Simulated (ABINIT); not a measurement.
LaTe:

```xyz
2
Lattice="3.9361 0.0000 0.0000 0.0000 3.9361 0.0000 0.0000 0.0000 3.9361" Properties=species:S:1:pos:R:3 pbc="T T T"
La    0.0000    0.0000    0.0000
Te    1.9680    1.9680    1.9680
```

The cell comes from a database or a generator and needn't be the stable form of this composition.

```yaml
Program: ABINIT 10.8.3 (patched build)
Task: single point
Functional: PBE
Potentials_or_basis: JTH PAW PBE v2.0
Cutoff: 544 eV
k_mesh: 7 × 7 × 7
Occupations: fermi-dirac, width 0.05 eV
Spin: no spin polarisation
```

On this cell: pressure 0.4 GPa; largest force zero by symmetry; band gap on the k mesh none (metal or under the smearing width).

The same run follows on a disturbed copy (atoms moved at random, drawn with an rms of 0.05 Å):

```
CELL_PARAMETERS angstrom
3.93609 0.00000 0.00000
0.00000 3.93609 0.00000
0.00000 0.00000 3.93609
ATOMIC_POSITIONS crystal
La 0.99946 0.01076 0.99369
Te 0.50220 0.49440 0.49981
```

What does the disturbed cell give?

The energy (extrapolated to zero smearing) moves by +3.3 meV/atom; pressure 0.5 GPa; largest force 0.188 eV/Å; band gap on the k mesh none (metal or under the smearing width).

Forces on the atoms (eV/Å):
```
La   0.029 -0.174  0.064
Te  -0.029  0.174 -0.064
```

Stress tensor (GPa, compression positive):
```
 0.51 -0.03  0.01
-0.03  0.45 -0.06
 0.01 -0.06  0.49
```

Of two timed runs behind this (PBE single point; inputs of 2 atoms), the shorter took 17 s of wall time and the longer 1.9 min, on one thread of Arm Neoverse V1. Launch command: `abinit run.abi > log 2>&1`. The hosts were shared, so the times are rough.
